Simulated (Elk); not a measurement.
Files that Elk wrote for Ti, in atomic units. The calculation used DFT, PBE, all-electron APW+lo, Dirac cores, scalar-relativistic bands in Elk 11.2.3 with local patches.

```xyz
2
Lattice="2.9357 0.0000 0.0000 -1.4679 2.5424 0.0000 0.0000 0.0000 4.6409" Properties=species:S:1:pos:R:3 pbc="T T T"
Ti    0.0000    1.6949    1.1602
Ti    1.4679    0.8475    3.4806
```

The cell is the one relaxed in the Materials Project (mp-46), not relaxed further here; entries there can be hypothetical.

Numerical set-up: a Γ-centred 13×13×7 k mesh, Fermi–Dirac smearing of 0.0816 eV, R·Kmax = 8 on the mean sphere radius, lmax = 10, no spin polarisation; no run of a second program bears this one out, and levels, gaps and moments can depend on Elk's basis and start.

LINENGY.OUT

```
Species : 1 (Ti), atom : 1
 APW functions :
  l = 0, energy derivative = 0 :   0.1500000000    
  l = 1, energy derivative = 0 :   0.1500000000    
  l = 2, energy derivative = 0 :   0.1500000000    
  l = 3, energy derivative = 0 :   0.1500000000    
  l = 4, energy derivative = 0 :   0.1500000000    
  l = 5, energy derivative = 0 :   0.1500000000    
  l = 6, energy derivative = 0 :   0.1500000000    
  l = 7, energy derivative = 0 :   0.1500000000    
  l = 8, energy derivative = 0 :   0.1500000000    
  l = 9, energy derivative = 0 :   0.1500000000    
  l = 10, energy derivative = 0 :   0.1500000000    
 local-orbital functions :
  l.o. = 1, l = 0, energy derivative = 0 :   0.1500000000    
  l.o. = 1, l = 0, energy derivative = 1 :   0.1500000000    
  l.o. = 2, l = 1, energy derivative = 0 :   0.1500000000    
  l.o. = 2, l = 1, energy derivative = 1 :   0.1500000000    
  l.o. = 3, l = 2, energy derivative = 0 :   0.1500000000    
  l.o. = 3, l = 2, energy derivative = 1 :   0.1500000000    
  l.o. = 4, l = 0, energy derivative = 0 :   0.1500000000    
  l.o. = 4, l = 0, energy derivative = 0 :   -1.784872674    
  l.o. = 5, l = 1, energy derivative = 0 :   0.1500000000    
  l.o. = 5, l = 1, energy derivative = 0 :  -0.9095591574    
  l.o. = 6, l = 2, energy derivative = 0 :   0.1500000000    
  l.o. = 6, l = 2, energy derivative = 1 :   0.1500000000    
  l.o. = 6, l = 2, energy derivative = 2 :   0.1500000000    
Species : 1 (Ti), atom : 2
 APW functions :
  l = 0, energy derivative = 0 :   0.1500000000    
  l = 1, energy derivative = 0 :   0.1500000000    
  l = 2, energy derivative = 0 :   0.1500000000    
  l = 3, energy derivative = 0 :   0.1500000000    
  l = 4, energy derivative = 0 :   0.1500000000    
  l = 5, energy derivative = 0 :   0.1500000000    
  l = 6, energy derivative = 0 :   0.1500000000    
  l = 7, energy derivative = 0 :   0.1500000000    
  l = 8, energy derivative = 0 :   0.1500000000    
  l = 9, energy derivative = 0 :   0.1500000000    
  l = 10, energy derivative = 0 :   0.1500000000    
 local-orbital functions :
  l.o. = 1, l = 0, energy derivative = 0 :   0.1500000000    
  l.o. = 1, l = 0, energy derivative = 1 :   0.1500000000    
  l.o. = 2, l = 1, energy derivative = 0 :   0.1500000000    
  l.o. = 2, l = 1, energy derivative = 1 :   0.1500000000    
  l.o. = 3, l = 2, energy derivative = 0 :   0.1500000000    
  l.o. = 3, l = 2, energy derivative = 1 :   0.1500000000    
  l.o. = 4, l = 0, energy derivative = 0 :   0.1500000000    
  l.o. = 4, l = 0, energy derivative = 0 :   -1.784872674    
  l.o. = 5, l = 1, energy derivative = 0 :   0.1500000000    
  l.o. = 5, l = 1, energy derivative = 0 :  -0.9095591574    
  l.o. = 6, l = 2, energy derivative = 0 :   0.1500000000    
  l.o. = 6, l = 2, energy derivative = 1 :   0.1500000000    
  l.o. = 6, l = 2, energy derivative = 2 :   0.1500000000
```

EVALCORE.OUT

```
Species :    1 (Ti), atom :    1
 n =  1, l =  0, k =  1 :   -178.3835001    
 n =  2, l =  0, k =  1 :   -19.21701244    
 n =  2, l =  1, k =  1 :   -15.95235450    
 n =  2, l =  1, k =  2 :   -15.74024130    
Species :    1 (Ti), atom :    2
 n =  1, l =  0, k =  1 :   -178.3835001    
 n =  2, l =  0, k =  1 :   -19.21701244    
 n =  2, l =  1, k =  1 :   -15.95235450    
 n =  2, l =  1, k =  2 :   -15.74024130
```

EFG.OUT

```
(electric field gradient tensor is in Cartesian coordinates)
Species :    1 (Ti), atom :    1
 EFG tensor :
  0.9538081279E-01  0.1123518160E-12 -0.1684548414E-16
  0.1123518160E-12  0.9538081279E-01  0.4880139246E-16
 -0.1684548414E-16  0.4880139246E-16 -0.1907616256    
 trace :  -0.1498801083E-14
 eigenvalues :
 -0.1907616256      0.9538081279E-01  0.9538081279E-01
Species :    1 (Ti), atom :    2
 EFG tensor :
  0.9538081279E-01  0.1233513577E-12 -0.3200719896E-16
  0.1233513577E-12  0.9538081279E-01  0.5616461798E-16
 -0.3200719896E-16  0.5616461798E-16 -0.1907616256    
 trace :  -0.9159339953E-15
 eigenvalues :
 -0.1907616256      0.9538081279E-01  0.9538081279E-01
```

Problem. Convert the first atom's largest eigenvalue in EFG.OUT to Vzz in SI units.

Solution. Elk prints second derivatives of an electron's potential energy, so Vzz = −(-0.1908) × 9.7174×10²¹ V/m² = 1.85×10²¹ V/m².

Problem. The reference level, the Fermi level, lies at 0.29781 Ha. How far below it, in eV, is the 2p1/2 level of the first atom?

Solution. 442.19 eV.

Time and hardware: the Elk run behind this (2 atoms in its input) needed 63 s of wall time on one thread (processor not recorded).
